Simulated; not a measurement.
BiHSe₂O₆ — 17O NMR of the central transition

Cell: a Materials Project structure (computed, not necessarily an observed phase), taken as it stands.

```cif
data_BiHSe2O6
_symmetry_space_group_name_H-M 'Cc'
_symmetry_Int_Tables_number 9
_cell_length_a 5.7146
_cell_length_b 7.2671
_cell_length_c 16.4545
_cell_angle_alpha 90.000
_cell_angle_beta 90.202
_cell_angle_gamma 90.000
loop_
_atom_site_label
_atom_site_type_symbol
_atom_site_symmetry_multiplicity
_atom_site_Wyckoff_symbol
_atom_site_fract_x
_atom_site_fract_y
_atom_site_fract_z
Bi Bi 4 a 0.7202 0.7219 0.9114
H H 4 a 0.2145 0.0391 0.1261
Se5 Se 4 a 0.7328 0.2576 0.0626
Se7 Se 4 a 0.7328 0.1186 0.7948
O9 O 4 a 0.5046 0.3464 0.0088
O11 O 4 a 0.4732 0.8455 0.0143
O13 O 4 a 0.2284 0.9141 0.1489
O15 O 4 a 0.4857 0.2490 0.8037
O17 O 4 a 0.7489 0.0198 0.8936
O19 O 4 a 0.4488 0.7819 0.8121
```

One atom of each set is listed; the run and its k-mesh use a cell of 20 atoms with edges of 4.62, 4.62, 16.45 Å.

All values are calculated (DFT, PBE, plane waves and PAW, scalar-relativistic, 420 eV cutoff, Γ-centred 5×5×2 k-points, Fermi–Dirac smearing 0.02 eV), not measured.

17O has I = 5/2 and Q = -25.58 mb (Pyykkö 2018); at 9.4 T its Larmor frequency is ν₀ = 54.3 MHz. Only the quadrupole interaction is simulated: positions count from each site's isotropic chemical shift, and shift anisotropy, dipolar and J coupling are left out.

(1) What does the 17O spectrum (static powder) show for each site?

## Answers

(1) 

```json
{"site": "O9", "first shell": "1 Se at 1.70 Å; also 1 Bi at 2.45 Å", "C_Q (MHz)": "-8.66", "η": "0.24", "P_Q (MHz)": "8.74", "δ_QIS (ppm)": "-156", "breadth (kHz)": "52.3"}
{"site": "O11", "first shell": "1 Se at 1.71 Å; also 1 Bi at 2.38 Å", "C_Q (MHz)": "-8.55", "η": "0.28", "P_Q (MHz)": "8.66", "δ_QIS (ppm)": "-153", "breadth (kHz)": "52.5"}
{"site": "O13", "first shell": "1 H at 0.99 Å, 1 Se at 1.82 Å, angle 106°", "C_Q (MHz)": "9.34", "η": "0.85", "P_Q (MHz)": "10.4", "δ_QIS (ppm)": "-220", "breadth (kHz)": "89.0"}
{"site": "O15", "first shell": "1 Se at 1.71 Å; also 1 Bi at 2.35 Å", "C_Q (MHz)": "-8.34", "η": "0.51", "P_Q (MHz)": "8.70", "δ_QIS (ppm)": "-154", "breadth (kHz)": "58.6"}
{"site": "O17", "first shell": "1 Se at 1.78 Å, 1 Bi at 2.19 Å, angle 121°; also 1 Bi at 3.08 Å", "C_Q (MHz)": "-8.14", "η": "0.60", "P_Q (MHz)": "8.61", "δ_QIS (ppm)": "-151", "breadth (kHz)": "58.7"}
{"site": "O19", "first shell": "1 Se at 1.74 Å, 1 Bi at 2.29 Å, angle 118°", "C_Q (MHz)": "-8.20", "η": "0.55", "P_Q (MHz)": "8.60", "δ_QIS (ppm)": "-151", "breadth (kHz)": "57.9"}
```

δ_QIS = −(ν_Q²/30ν₀²)[I(I+1) − 3/4](1 + η²/3) × 10⁶ ppm with ν_Q = 3|C_Q|/[2I(2I−1)]; it falls as 1/B₀² in ppm, and the breadth as 1/B₀ in kHz.

At O9, O11 and O15 V_zz points along its bond to Se (within 8°) in each case. At O17 and O19 V_zz points along the shorter of its two bonds, to Se (within 10°) in each case.

The largest force is 0.3 eV/Å, so the atoms aren't at the calculated equilibrium and relaxing them would move these values. Without spin–orbit coupling the gradients at and beside Bi can be off by some per cent, at some sites by more.

Hardware: 1 thread of Arm Neoverse V2 (aarch64; 8 cores open to the job, memory cap 2.5 GiB, no GPU), a shared host with a load of 0.4 a core. Wall time 85 s, CPU time 85 s, peak memory 0.79 GiB.
